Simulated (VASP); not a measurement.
# SrTe (Pm-3m) in VASP: settings compared

Aim: see how the results for SrTe move with the level of theory and the settings. Levels: LDA, PBE. Tasks: single point.

Program: VASP 6.6.1. These are calculated values, not measurements. Logs are shortened: lines on timing, memory, paths and dates and some standing lists are left out, and cuts for length are marked.

## Step 1: Starting point

The structure is cubic, space group Pm-3m (No. 221). Conventional cell: a = 4.088 Å, b = 4.088 Å, c = 4.088 Å, α = 90.00°, β = 90.00°, γ = 90.00°. Sr (site symmetry m-3m) has 8 Te at 3.54 Å as nearest neighbours. Te (site symmetry m-3m) has 8 Sr at 3.54 Å as nearest neighbours.

The cell comes from a database or a generator and needn't be the stable form of this composition.

## Step 2: Single point, LDA (functional LDA, strained and moved within the space group)

File INCAR:

```
SYSTEM = SrTe
PREC     = Accurate       ! precision mode
ENCUT    = 520            ! plane-wave cutoff, eV
EDIFF    = 1E-6           ! SCF threshold, eV
ISMEAR   = 0              ! smearing method
SIGMA    = 0.05           ! smearing width, eV
LREAL    = .FALSE.        ! projectors in reciprocal space
LASPH    = .TRUE.         ! aspherical terms in the spheres
NELM     = 100            ! most SCF steps
ALGO     = Fast           ! electronic algorithm
ISIF     = 2              ! what is computed and relaxed
LWAVE    = .FALSE.        ! write WAVECAR
LCHARG   = .FALSE.        ! write CHGCAR
GGA      = CA             ! functional
NBANDS   = 15             ! bands
```

File KPOINTS:

```
Automatic mesh
0
G
  10 10 10
  0 0 0
```

File POSCAR:

```
SrTe
1.0
    4.1272417519      0.0000000000      0.0000000000
    0.0000000000      4.1272417519      0.0000000000
    0.0000000000      0.0000000000      4.1272417519
Sr Te
1 1
Direct
    0.0000000000      0.0000000000      0.0000000000
    0.5000000000      0.5000000000      0.5000000000
```

Potentials or basis: VASP PAW LDA potentials, release 64 (Sr_sv, Te).

Command:

```console
$ cat potpaw_LDA.64/Sr_sv/POTCAR potpaw_LDA.64/Te/POTCAR > POTCAR
$ mpirun -np 1 vasp_std > vasp.out
```

OUTCAR:

```text
SYSTEM = SrTe
   PREC = Accurate
   ENCUT = 520
   EDIFF = 1E-6
   ISMEAR = 0
   LREAL = .FALSE.
   LASPH = .TRUE.
   NELM = 100
   ISIF = 2
   GGA = CA

 ion  position               nearest neighbor table
   1  0.000  0.000  0.000-   2 3.57   2 3.57   2 3.57   2 3.57   2 3.57   2 3.57   2 3.57   2 3.57

   2  0.500  0.500  0.500-   1 3.57   1 3.57   1 3.57   1 3.57   1 3.57   1 3.57   1 3.57   1 3.57

  LATTYP: Found a simple cubic cell.
 ALAT       =     4.1272417519

  Lattice vectors:

 A1 = (   4.1272417519,   0.0000000000,   0.0000000000)
 A2 = (   0.0000000000,   4.1272417519,   0.0000000000)
 A3 = (   0.0000000000,   0.0000000000,   4.1272417519)

Analysis of symmetry for initial positions (statically):
=====================================================================
 Subroutine PRICEL returns:
 Original cell was already a primitive cell.

 Routine SETGRP: Setting up the symmetry group for a
 simple cubic supercell.

 Subroutine GETGRP returns: Found 48 space group operations
 (whereof 48 operations were pure point group operations)
 out of a pool of 48 trial point group operations.

The static configuration has the point symmetry O_h .

Analysis of symmetry for dynamics (positions and initial velocities):
=====================================================================
 Subroutine PRICEL returns:
 Original cell was already a primitive cell.

 Routine SETGRP: Setting up the symmetry group for a
 simple cubic supercell.

 Subroutine GETGRP returns: Found 48 space group operations
 (whereof 48 operations were pure point group operations)
 out of a pool of 48 trial point group operations.

The dynamic configuration has the point symmetry O_h .

 Subroutine INISYM returns: Found 48 space group operations
 (whereof 48 operations are pure point group operations),
 and found     1 'primitive' translations

----------------------------------------------------------------------------------------

                                     Primitive cell

  volume of cell :      70.3039

  direct lattice vectors                    reciprocal lattice vectors
     4.127241752  0.000000000  0.000000000     0.242292567  0.000000000  0.000000000
     0.000000000  4.127241752  0.000000000     0.000000000  0.242292567  0.000000000
     0.000000000  0.000000000  4.127241752     0.000000000  0.000000000  0.242292567

  length of vectors
     4.127241752  4.127241752  4.127241752     0.242292567  0.242292567  0.242292567

  position of ions in fractional coordinates (direct lattice)
     0.000000000  0.000000000  0.000000000
     0.500000000  0.500000000  0.500000000

  ion indices of the primitive-cell ions
   primitive index   ion index
                 1           1
                 2           2

----------------------------------------------------------------------------------------

 KPOINTS: Automatic mesh

Automatic generation of k-mesh.
 Grid dimensions read from file:
 generate k-points for:   10   10   10

 Generating k-lattice:

  Cartesian coordinates                     Fractional coordinates (reciprocal lattice)
     0.024229257  0.000000000  0.000000000     0.100000000  0.000000000  0.000000000
     0.000000000  0.024229257  0.000000000     0.000000000  0.100000000  0.000000000
     0.000000000  0.000000000  0.024229257     0.000000000  0.000000000  0.100000000

  Length of vectors
     0.024229257  0.024229257  0.024229257

  Shift w.r.t. Gamma in fractional coordinates (k-lattice)
     0.000000000  0.000000000  0.000000000

 Subroutine IBZKPT returns following result:
 ===========================================

 Found     56 irreducible k-points:

 Following reciprocal coordinates:
            Coordinates               Weight
  0.000000  0.000000  0.000000      1.000000
  0.100000  0.000000  0.000000      6.000000
  0.200000  0.000000  0.000000      6.000000
  0.300000  0.000000  0.000000      6.000000
  0.400000  0.000000  0.000000      6.000000
  0.500000  0.000000  0.000000      3.000000
[... 16 lines left out ...]
  0.200000  0.100000  0.100000     24.000000
  0.300000  0.100000  0.100000     24.000000
 [... further k-points ...]
   k-points           NKPTS =     56   k-points in BZ     NKDIM =     56   number of bands    NBANDS=     15
   number of dos      NEDOS =    301   number of ions     NIONS =      2
   total plane-waves  NPLWV =  32768
   dimension x,y,z NGX =    32 NGY =   32 NGZ =   32
   dimension x,y,z NGXF=    64 NGYF=   64 NGZF=   64
   ions per type =               1   1
   NGX,Y,Z   is equivalent  to a cutoff of  12.89, 12.89, 12.89 a.u.
   NGXF,Y,Z  is equivalent  to a cutoff of  25.78, 25.78, 25.78 a.u.
 SYSTEM =  SrTe
   PREC   = accura    normal or accurate (medium, high low for compatibility)
   ISTART =      0    job   : 0-new  1-cont  2-samecut
   ICHARG =      2    charge: 1-file 2-atom 10-const
   ISPIN  =      1    spin polarized calculation?
   LNONCOLLINEAR =      F non collinear calculations
   LSORBIT =      F    spin-orbit coupling
   LASPH  =      T    aspherical Exc in radial PAW
   ENCUT  =  520.0 eV  38.22 Ry    6.18 a.u.   7.67  7.67  7.67*2*pi/ulx,y,z
   NELM   =    100;   NELMIN=  2; NELMDL= -5     # of ELM steps
   EDIFF  = 0.1E-05   stopping-criterion for ELM
   LREAL  =      F    real-space projection
   EDIFFG = 0.1E-04   stopping-criterion for IOM
   NSW    =      0    number of steps for IOM
   IBRION =     -1    ionic relax: 0-MD 1-quasi-New 2-CG
   NFREE  =      0    steps in history (QN), initial steepest desc. (CG)
   ISIF   =      2    stress and relaxation
   ISYM   =      2    0-nonsym 1-usesym 2-fastsym
   POTIM  = 0.5000    time-step for ionic-motion
   TEBEG  =    0.0;   TEEND  =   0.0 temperature during run
   PSTRESS=    0.0 pullay stress
   NELECT =      16.0000    total number of electrons
   NUPDOWN=      -1.0000    fix difference up-down
   EMIN   =  10.00;   EMAX   =-10.00  energy-range for DOS
   EFERMI =   0.00;   METHOD = LEGACY
   ISMEAR =     0;   SIGMA  =   0.05  broadening in eV -4-tet -1-fermi 0-gaus
   EFERMI_NEDOS =   21; number of points for ismear=-14 and -15
   IALGO  =     68    algorithm
   IMIX   =      4    mixing-type and parameters
     AMIX     =   0.40;   BMIX     =  1.00
     AMIX_MAG =   1.60;   BMIX_MAG =  1.00
  volume/ion in A,a.u.               =      35.15       237.22
  Fermi-wavevector in a.u.,A,eV,Ry     =   0.999513  1.888805 13.592565  0.999025
  Thomas-Fermi vector in A             =   2.131808
   LORBIT       =      0    0 simple, 1 ext, 2 COOP (PROOUT), +10 PAW based schemes
   GGA     = CA    functional components
   LHFCALC =     F    Hartree Fock is set to
   AEXX    =    0.0000 exact exchange contribution
   IVDW    =     0    specifies the selected vdW correction
   LEPSILON=     F    determine dielectric tensor
   LRPA    =     F    only Hartree local field effects (RPA)
 non-spin polarized calculation
 RMM-DIIS sequential band-by-band and
 Gauss-broadening in eV      SIGMA  =   0.05
  energy-cutoff  :      520.00
  volume of cell :       70.30
 maximum number of plane-waves:      1924
 NGX is ok and might be reduce to    32
   NGX = 15   NGY = 15   NGZ = 15

 number of electron      15.9999999 magnetization

 Free energy of the ion-electron system (eV)
  ---------------------------------------------------
  ext. energy  EPLUGINS =         0.00000000
  ---------------------------------------------------
  free energy    TOTEN  =        -8.73529893 eV

  energy without entropy =       -8.73529893  energy(sigma->0) =       -8.73529893

 E-fermi :   4.2971     XC(G=0):  -9.1011

 val. band max:        4.1063662782   @ k =   0.5000   0.5000   0.0000
 cond. band min:       4.4868337284   @ k =   0.5000   0.5000   0.0000
 fundamental gap:      0.3804674502
 Fermi energy:         4.2971036392

 k-point     1 :       0.0000    0.0000    0.0000
  band No.  band energies     occupation
      1     -31.7592      2.00000
      2     -13.7799      2.00000
      3     -13.7799      2.00000
      4     -13.7799      2.00000
      5      -6.8624      2.00000
      6       3.4088      2.00000
      7       3.4088      2.00000
      8       3.4088      2.00000
      9       4.9923      0.00000
     10       4.9923      0.00000
     11       5.4530      0.00000
     12       8.6089      0.00000
     13       8.6089      0.00000
     14       8.6089      0.00000
     15      12.4414      0.00000

 k-point     2 :       0.1000    0.0000    0.0000
  band No.  band energies     occupation
      1     -31.7584      2.00000
      2     -13.7979      2.00000
      3     -13.7782      2.00000
      4     -13.7782      2.00000
      5      -6.8098      2.00000
      6       2.7195      2.00000
      7       3.3890      2.00000
      8       3.3890      2.00000
      9       5.0524      0.00000
     10       5.2916      0.00000
     11       6.0608      0.00000
     12       8.6367      0.00000
     13       8.6373      0.00000
     14       8.6373      0.00000
     15      11.9041      0.00000

 k-point     3 :       0.2000    0.0000    0.0000
  band No.  band energies     occupation
      1     -31.7564      2.00000
      2     -13.8446      2.00000
      3     -13.7738      2.00000
      4     -13.7738      2.00000
      5      -6.6663      2.00000
      6       1.6689      2.00000
      7       3.3357      2.00000
      8       3.3357      2.00000
      9       5.2242      0.00000
     10       5.8086      0.00000
     11       7.1985      0.00000
     12       8.7121      0.00000
     13       8.7485      0.00000
     14       8.7485      0.00000
     15      10.9306      0.00000
[... 343 lines left out ...]
 k-point    23 :       0.2000    0.1000    0.1000
  band No.  band energies     occupation
      1     -31.7549      2.00000
      2     -13.8402      2.00000
      3     -13.7906      2.00000
      4     -13.7871      2.00000
      5      -6.5838      2.00000
      6       1.7296      2.00000
      7       2.8497      2.00000
      8       2.9060      2.00000
      9       5.7219      0.00000
     10       6.3236      0.00000
     11       7.1101      0.00000
     12       8.3825      0.00000
     13       8.6167      0.00000
     14       9.4734      0.00000
     15      11.3259      0.00000

 k-point    24 :       0.3000    0.1000    0.1000
  band No.  band energies     occupation
      1     -31.7524      2.00000
      2     -13.8951      2.00000
      3     -13.7845      2.00000
      4     -13.7813      2.00000
      5      -6.4132      2.00000
      6       0.8970      2.00000
      7       2.8877      2.00000
      8       2.9700      2.00000
      9       5.7987      0.00000
     10       6.9700      0.00000
     11       7.4928      0.00000
     12       8.6467      0.00000
     13       8.9085      0.00000
     14       9.4756      0.00000
     15      10.5652      0.00000

 [... further k-points ...]

------------------------ aborting loop because EDIFF is reached ----------------------------------------

  FORCE on cell =-STRESS in cart. coord.  units (eV):
  Direction    XX          YY          ZZ          XY          YZ          ZX
  --------------------------------------------------------------------------------------
  -------------------------------------------------------------------------------------
  Total       -1.7152938     -1.7152938     -1.7152938      0.0000000      0.0000000     -0.0000000
  in kB      -39.0903328    -39.0903328    -39.0903328      0.0000000      0.0000000     -0.0000000
  external PRESSURE =     -39.0903328 kB  Pullay stress =       0.0000000 kB

 VOLUME and BASIS-vectors are now :
 -----------------------------------------------------------------------------
  energy-cutoff  :      520.00
  volume of cell :       70.30
      direct lattice vectors                 reciprocal lattice vectors
     4.127241752  0.000000000  0.000000000     0.242292567  0.000000000  0.000000000
     0.000000000  4.127241752  0.000000000     0.000000000  0.242292567  0.000000000
     0.000000000  0.000000000  4.127241752     0.000000000  0.000000000  0.242292567

 POSITION                                       TOTAL-FORCE (eV/Angst)
 -----------------------------------------------------------------------------------
      0.00000      0.00000      0.00000         0.000000      0.000000      0.000000
      2.06362      2.06362      2.06362         0.000000      0.000000      0.000000
 -----------------------------------------------------------------------------------
    total drift:                                0.000000      0.000000     -0.000000

  FREE ENERGIE OF THE ION-ELECTRON SYSTEM (eV)
  ---------------------------------------------------
  free  energy   TOTEN  =        -8.7352989291 eV

  energy  without entropy=       -8.7352989290  energy(sigma->0) =       -8.73529893
```

It took 39 s on 1 thread of Intel Xeon Platinum 8488C (Sapphire Rapids), shared host; peak memory 0.19 GiB.

What came out:

* Free energy: -8.7353 eV
* Pressure: -3.9 GPa
* Band gap on the k mesh: 0.38 eV, direct

Caveat: spin-orbit coupling is left out, which moves the levels of the heavy elements. A k mesh can miss the band edges.

## Step 3: Single point, PBE (strained and moved within a subgroup)

File INCAR:

```
SYSTEM = SrTe
ALGO = Fast
EDIFF = 1E-6
ENCUT = 520
GGA = PE
ISIF = 2
ISMEAR = 0
LASPH = .True.
LCHARG = .False.
LREAL = .False.
LWAVE = .False.
NBANDS = 15
NELM = 100
PREC = Accurate
SIGMA = 0.05
```

File KPOINTS:

```
k-points
0
Gamma
  10 10 10
  0 0 0
```

File POSCAR:

```
SrTe
1.0
    4.1532408977      0.0408791600      0.0408791600
    0.0408791600      4.1532408977     -0.0408791600
    0.0408791600     -0.0408791600      4.1532408977
Sr Te
1 1
Direct
    0.0141233398     -0.0141233398     -0.0141233398
    0.4858766602      0.5141233398      0.5141233398
```

Potentials or basis: VASP PAW PBE potentials, release 64 (Sr_sv, Te).

Command:

```console
$ cat potpaw_PBE.64/Sr_sv/POTCAR potpaw_PBE.64/Te/POTCAR > POTCAR
$ mpirun -np 1 vasp_std > vasp.out
```

OUTCAR:

```text
SYSTEM = SrTe
   EDIFF = 1E-6
   ENCUT = 520
   GGA = PE
   ISIF = 2
   ISMEAR = 0
   LASPH = .True.
   LREAL = .False.
   NELM = 100
   PREC = Accurate

 ion  position               nearest neighbor table
   1  0.014  0.986  0.986-   2 3.33   2 3.56   2 3.56   2 3.56   2 3.69   2 3.69   2 3.69   2 3.73

   2  0.486  0.514  0.514-   1 3.33   1 3.56   1 3.56   1 3.56   1 3.69   1 3.69   1 3.69   1 3.73

  LATTYP: Found a trigonal (rhomboedric) cell.
 ALAT       =     4.1536432401
 COS(alpha) =    -0.0195847532

  Lattice vectors:
[... 623 lines left out ...]

  FORCE on cell =-STRESS in cart. coord.  units (eV):
  Direction    XX          YY          ZZ          XY          YZ          ZX
  --------------------------------------------------------------------------------------
  -------------------------------------------------------------------------------------
  Total       -0.5033106     -0.5033106     -0.5033106     -0.1337193      0.1337193     -0.1337193
  in kB      -11.2593253    -11.2593253    -11.2593253     -2.9913719      2.9913719     -2.9913719
  external PRESSURE =     -11.2593253 kB  Pullay stress =       0.0000000 kB

 VOLUME and BASIS-vectors are now :
 -----------------------------------------------------------------------------
  energy-cutoff  :      520.00
  volume of cell :       71.62
      direct lattice vectors                 reciprocal lattice vectors
     4.153240898  0.040879160  0.040879160     0.240822949 -0.002393914 -0.002393914
     0.040879160  4.153240898 -0.040879160    -0.002393914  0.240822949  0.002393914
     0.040879160 -0.040879160  4.153240898    -0.002393914  0.002393914  0.240822949

 POSITION                                       TOTAL-FORCE (eV/Angst)
 -----------------------------------------------------------------------------------
      0.13926      4.05486      4.05486        -0.123206      0.123206      0.123206
      2.06000      2.13412      2.13412         0.123206     -0.123206     -0.123206
 -----------------------------------------------------------------------------------
    total drift:                                0.002141     -0.002141     -0.002141

  FREE ENERGIE OF THE ION-ELECTRON SYSTEM (eV)
  ---------------------------------------------------
  free  energy   TOTEN  =        -7.7526232625 eV

  energy  without entropy=       -7.7526232625  energy(sigma->0) =       -7.75262326
```

OSZICAR:

```text
N       E                     dE             d eps       ncg     rms          rms(c)
DAV:   1     0.625597721594E+02    0.62560E+02   -0.68117E+03  3480   0.922E+02
DAV:   2    -0.411704997934E+01   -0.66677E+02   -0.61895E+02  4565   0.175E+02
DAV:   3    -0.779915343548E+01   -0.36821E+01   -0.36584E+01  5588   0.340E+01
DAV:   4    -0.790492892659E+01   -0.10578E+00   -0.10576E+00  4365   0.561E+00
DAV:   5    -0.790626821988E+01   -0.13393E-02   -0.13393E-02  5207   0.638E-01    0.119E+01
RMM:   6    -0.776540008529E+01    0.14087E+00   -0.13059E-01  3974   0.188E+00    0.730E+00
RMM:   7    -0.775572070977E+01    0.96794E-02   -0.18167E-01  5096   0.257E+00    0.983E-01
RMM:   8    -0.775205390659E+01    0.36668E-02   -0.18932E-02  4554   0.840E-01    0.200E-01
RMM:   9    -0.775237074206E+01   -0.31684E-03   -0.41190E-03  6104   0.289E-01    0.155E-01
RMM:  10    -0.775256910576E+01   -0.19836E-03   -0.11669E-03  6432   0.138E-01    0.103E-01
RMM:  11    -0.775260322971E+01   -0.34124E-04   -0.33333E-04  6026   0.750E-02    0.296E-02
RMM:  12    -0.775261378520E+01   -0.10555E-04   -0.11150E-04  6117   0.483E-02    0.941E-03
RMM:  13    -0.775261984291E+01   -0.60577E-05   -0.45623E-05  6055   0.295E-02    0.795E-03
RMM:  14    -0.775262230225E+01   -0.24593E-05   -0.17070E-05  5608   0.191E-02    0.188E-03
RMM:  15    -0.775262326245E+01   -0.96020E-06   -0.74609E-06  5071   0.128E-02
   1 F= -.77526233E+01 E0= -.77526233E+01  d E =-.151438E-16
```

It took 72 s on 1 thread of Intel Xeon Platinum 8488C (Sapphire Rapids), shared host; peak memory 0.27 GiB.

Results:

| Item | Value |
| --- | --- |
| Free energy | -7.7526 eV |
| Pressure | -1.1 GPa |
| Largest force | 0.213 eV/Å |
| Band gap on the k mesh | 0.63 eV, direct |

Forces on the atoms (eV/Å):
```
Sr  -0.123  0.123  0.123
Te   0.123 -0.123 -0.123
```

Levels at points of the mesh, in eV from the valence-band top:
| k point | band 4 | band 5 | band 6 | band 7 | band 8 | band 9 | band 10 | band 11 | band 12 | band 13 |
| --- | --- | --- | --- | --- | --- | --- | --- | --- | --- | --- |
| (0.00, 0.00, 0.00) | -17.94 | -10.79 | -0.68 | -0.67 | -0.67 | 1.20 | 1.20 | 1.53 | 4.54 | 4.68 |
| (0.50, 0.00, 0.00) | -17.92 | -10.20 | -3.97 | -0.90 | -0.74 | 1.97 | 3.95 | 4.70 | 4.81 | 5.10 |
| (0.50, 0.50, 0.00) | -17.91 | -10.01 | -2.79 | -2.72 | 0.00 | 0.63 | 2.85 | 3.16 | 3.28 | 5.96 |
| (0.50, 0.50, 0.50) | -18.03 | -9.59 | -2.99 | -2.99 | -2.94 | 3.25 | 3.25 | 3.49 | 6.09 | 6.18 |

Caveat: spin-orbit coupling is left out, which moves the levels of the heavy elements.

(Continued in part 2 of 2.)
